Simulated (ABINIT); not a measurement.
Write the native input for ABINIT 10.8.3 (patched build) that does the following.

| Quantity | Value |
| --- | --- |
| Task | equation of state |
| Functional | RPBE |
| Potentials or basis | JTH PAW PBE v2.0 |
| Cutoff | 544 eV |
| k mesh | 8 × 8 × 8 |
| Occupations | fermi-dirac, width 0.05 eV |
| Spin | no spin polarisation |
| Fine-grid cutoff | 1088.46 eV |
| Exchange and correlation inside the PAW spheres | full angular mesh (pawxcdev 0, this build's default; the released program takes 1) |

GaP:

```
Ga P
1.0
     0.00000    2.72525    2.72525
     2.72525    0.00000    2.72525
     2.72525    2.72525    0.00000
Ga P
1 1
Direct
  0.00000 0.00000 0.00000
  0.75000 0.75000 0.75000
```

One way to write it, as run:

run.abi

```
# Datasets: one volume each
ndtset 7
getwfk -1
scalecart1 3*0.9795861087
scalecart2 3*0.9864848297
scalecart3 3*0.9932883884
scalecart4 3*1.0000000000
scalecart5 3*1.0066227096
scalecart6 3*1.0131594038
scalecart7 3*1.0196128224

# Pseudopotentials
pp_dirpath "./"
pseudos "Ga.GGA_PBE-JTH.xml, P.GGA_PBE-JTH.xml"

# Structure
acell 3*1.0 Angstrom
rprim
     0.0000000000     2.7252500000     2.7252500000
     2.7252500000     0.0000000000     2.7252500000
     2.7252500000     2.7252500000     0.0000000000
ntypat 2
znucl 31 15
natom 2
typat 1 2
xred
     0.0000000000     0.0000000000     0.0000000000
     0.7500000000     0.7500000000     0.7500000000

# Plane-wave basis
ecut 544.227725 eV
pawecutdg 40.0

# k points
kptopt 1
ngkpt 8 8 8
nshiftk 1
shiftk 0.0 0.0 0.0

# Exchange and correlation
ixc 15

# Bands and occupations
nband 13
occopt 3
tsmear 0.05 eV

# SCF cycle
nstep 100
tolvrs 1.0e-9

# Output
iomode 3
prtwf 1
prtden 0
prteig 0
prtebands 0
enunit 1
```

Potentials or basis: JTH PAW PBE v2.0.

Launch:

```console
$ abinit run.abi > log 2>&1
```

It gave:

| Quantity | Value |
| --- | --- |
| Equilibrium volume | 21.44 Å³/atom (rough: see the caveat) |
| Bulk modulus | 71 GPa (rough) |

Caveat: pressures at fixed basis lie under the slope of the energies; the minimum lies near or beyond the end of the volumes run; the PAW data sets were made with another functional, which shifts forces and pressure a little.

Wall time 88 s on 1 thread of Arm Neoverse V1, on a shared host, peak memory 0.14 GiB.
